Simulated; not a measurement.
**YPd3: frozen-core PAW against all-electron methods**

```
Y Pd
1.0
     3.98664    0.00000    0.00000
     0.00000    3.98664    0.00000
     0.00000    0.00000    4.06800
Y Pd
1 3
Direct
  0.00000 0.00000 0.00000
  0.00000 0.50000 0.50000
  0.50000 0.00000 0.50000
  0.50000 0.50000 0.00000
```

Atom numbers follow the list: Y1, Pd2, Pd3, Pd4.

The geometry is COD entry 1522384, unchecked; take it as a test cell. The listed cell was then made from it by scaling, straining or moving an atom.

Spin polarisation is left out, and whether a magnetic state lies lower isn't shown here.

All numbers are computed: DFT, LDA, PAW with the program's default frozen-core files, scalar-relativistic; DFT, LDA, all-electron PAW with datasets made for the crystal, scalar-relativistic; DFT, LDA, all-electron LAPW, scalar-relativistic.

For PAW: a Γ-centred 8×8×8 k mesh, Fermi–Dirac smearing of 0.05 eV, cutoff 420 eV, no spin polarisation; the PAW files were made with PBE, and the program remakes their frozen cores for this functional. The crystal-made all-electron datasets (AE datasets) take a cutoff of 260 eV at this cell. LAPW targets a basis error of 1 meV/atom. The runs share mesh, smearing and spin set-up. Plane-wave (PAW) pressures include the program's estimate of the Pulay term.

Stress and pressure are positive in compression.

The change that made this cell: equal xx and yy strain of -2 %.

No spin–orbit coupling: at heavy atoms the gradients can be off by tens of per cent for that reason.

In a metal, gradients converge slowly with the k mesh: the values move by tens of per cent from one mesh to another, at times in sign, so only the comparison on one mesh counts.

| quantity | PAW | AE datasets | LAPW |
| --- | --- | --- | --- |
| pressure (GPa) | 0.24 | 0.25 | 0.25 |
| stress xx (GPa) | 0.93 | 0.94 | 0.94 |
| stress zz (GPa) | -1.13 | -1.13 | -1.13 |
| largest principal field gradient Vzz at Pd2 (10²¹ V/m²) | -9.56 | -9.46 | – |
| largest principal field gradient Vzz at Pd4 (10²¹ V/m²) | -10.18 | -10.08 | – |

PAW's pressure differs from the LAPW value by about 0.01 GPa or less. Datasets made for the crystal and LAPW share parts of one code, so their agreement isn't an independent check.

Run times: 3 timed runs behind this (inputs of 4 atoms) needed 13 s to 2.6 min of wall time each, on one thread of Arm Neoverse V2. Launch command: `dft run input.yaml --threads 1 --pin off --max-ram 4096MiB --backend cpu --events-out ev --progress --plain --runs-dir out`. The hosts were shared, and the program was a development build.
